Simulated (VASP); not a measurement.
Crystal: TlBiSe2.

```
Tl Bi Se
1.0
     2.14116    1.23620    7.58498
    -2.14116    1.23620    7.58498
     0.00000   -2.47240    7.58498
Tl Bi Se
1 1 2
Direct
  0.50000 0.50000 0.50000
  0.00000 0.00000 0.00000
  0.73880 0.73880 0.73880
  0.26120 0.26120 0.26120
```

The cell comes from a database or a generator and needn't be the stable form of this composition.

* Program: VASP 6.6.1
* Task: relaxation of cell and atoms
* Functional: PBEsol
* Potentials or basis: VASP PAW PBE potentials, release 64 (Tl_d, Bi_d, Se)
* Cutoff: 600 eV
* k mesh: 9 × 9 × 9
* Occupations: gaussian, width 0.02 eV
* Spin: no spin polarisation

At the start: pressure -1.6 GPa; volume 30.12 Å³/atom.

**Question.** Where does the relaxation end?

**Answer.** Over 10 steps the energy falls by 7.4 meV/atom and the volume is 28.80 Å³/atom (-4.4 %); space group R-3m (No. 166, to 0.05 Å).

The path:
```tsv
step	energy change (eV)	largest force (eV/Å)	pressure (GPa)	volume (Å³)
1	0.0000	0.0466	-1.56	120.46
2	-0.0189	0.2427	0.49	115.42
3	-0.0203	0.2004	0.03	116.44
4	-0.0237	0.1564	0.03	116.15
5	-0.0291	0.0247	0.03	115.31
6	-0.0292	0.0050	0.04	115.11
7	-0.0295	0.0083	-0.04	115.28
8	-0.0296	0.0102	-0.09	115.39
9	-0.0297	0.0085	0.04	115.10
10	-0.0297	0.0028	0.00	115.19
```

Final structure:
```xyz
4
Lattice="2.1201 1.2240 7.3977 -2.1201 1.2240 7.3977 0.0000 -2.4481 7.3977" Properties=species:S:1:pos:R:3 pbc="T T T"
Tl    0.0000    0.0000   11.0966
Bi    0.0000    0.0000    0.0000
Se    0.0000    0.0000   16.4419
Se    0.0000    0.0000    5.7512
```

Caveat: the PAW data sets were made with another functional, which shifts forces and pressure a little.

The PBEsol cell relaxation behind this (4 atoms in its input) took 69 min of wall time on one MPI rank of Intel Xeon Platinum 8488C (Sapphire Rapids). Command: `mpirun -np 1 vasp_std > vasp.out`. The host was shared with other jobs.
